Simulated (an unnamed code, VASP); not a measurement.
**Two plane-wave programs on MgSn**

```xyz
2
Lattice="0.0000 2.9699 2.9699 2.9699 0.0000 2.9699 2.9699 2.9699 0.0000" Properties=species:S:1:pos:R:3 pbc="T T T"
Mg    0.0000    0.0000    0.0000
Sn    2.9699    2.9699    2.9699
```

The cell comes from a database or a generator and needn't be the stable form of this composition.

Alike in both runs: task single point; functional PBE; dispersion D4; k mesh 7 × 7 × 7; no spin polarisation.

```csv
,VASP,unnamed code
version,VASP 6.6.1,unnamed code
potentials or method,"VASP PAW PBE potentials, release 64 (Mg, Sn_d)","plane waves, norm-conserving potentials"
plane-wave cutoff (eV),520,1143
occupations,"methfessel-paxton of order 1, width 0.01 eV","cold, width 0.01 eV"
valence electrons in the cell,16,24
```

VASP gave:

| Property | Result |
| --- | --- |
| pressure (GPa) | -0.8 |
| dispersion energy (meV/atom) | -273.7 |

**Question.** Which values does the unnamed code return?

**Answer.** Pressure (GPa): -0.6; dispersion energy (meV/atom): -273.8.

The two sets of potentials don't hold the same shells in valence.

Caveats: pairwise dispersion overbinds metals, which lowers pressure and volume.
